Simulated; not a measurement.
Bulk crystal (SrVO3) after relaxation:

```xyz
5
Lattice="3.8103 0.0000 0.0000 0.0000 3.8103 0.0000 0.0000 0.0000 3.8103" Properties=species:S:1:pos:R:3 pbc="T T T"
Sr    1.9052    1.9052    1.9052
V     0.0000    0.0000    0.0000
O     1.9052    0.0000    0.0000
O     0.0000    1.9052    0.0000
O     0.0000    0.0000    1.9052
```

Miller indices refer to the conventional cell of Pm-3m (No. 221), a = 3.810 Å, b = 3.810 Å, c = 3.810 Å, α = 90.00°, β = 90.00°, γ = 90.00°.

The (100) slab of 5 planes, 7.6 Å thick with 15 Å of vacuum as cut; outer planes VO2 (top) and VO2 (bottom).

Level of theory: DFT PBEsol, scalar-relativistic, plane waves, PAW. Plane waves to 420 eV, a k mesh through Γ of 9×9×1 on the computed 13-atom cell and Gaussian smearing (0.10 eV); collinear spin from starting moments 0.22 0 0 0 0 0.22 0 0 0 0 0.22 0 0 μB. A dipole correction removes the field between periodic images along c.

The slab isn't stoichiometric (Sr2V3O8), so its surface energy depends on the chemical potentials and isn't given.

Results for the relaxed slab:

* Work function: 4.22 eV
* Sequence of site moments over 0.05 μB in size, bottom to top: V 0.41, V 0.41 μB

Relaxation lowers the energy by 0.178 J/m² a face; the largest move is 0.105 Å.

```tsv
plane (bottom to top)	atoms	spacing to next, bulk (Å)	relaxed (Å)	change (%)	rumpling (Å)
1	VO2	1.905	1.828	-4.1	0.099
2	SrO	1.905	1.943	+2.0	0.077
3	VO2	1.905	1.943	+2.0	0.000
4	SrO	1.905	1.828	-4.1	0.077
5	VO2				0.099
```

Moments started parallel, and an antiferromagnetic order may lie lower.

Cost: 7 of the runs behind this took 1.5 s to 8.4 min of wall time each (median 8 s), on 1 to 4 threads of Arm Neoverse V2 (where recorded). For example: PBEsol cell relaxation (5 atoms), 59 s on one thread; PBEsol single point (2 runs, 5 to 13 atoms), 8 s to 1.9 min each on one thread; PBEsol relaxation (13 atoms), 8.4 min on one thread. Each time covers all that its run computed. Some hosts were shared with other jobs. The program was a development build.
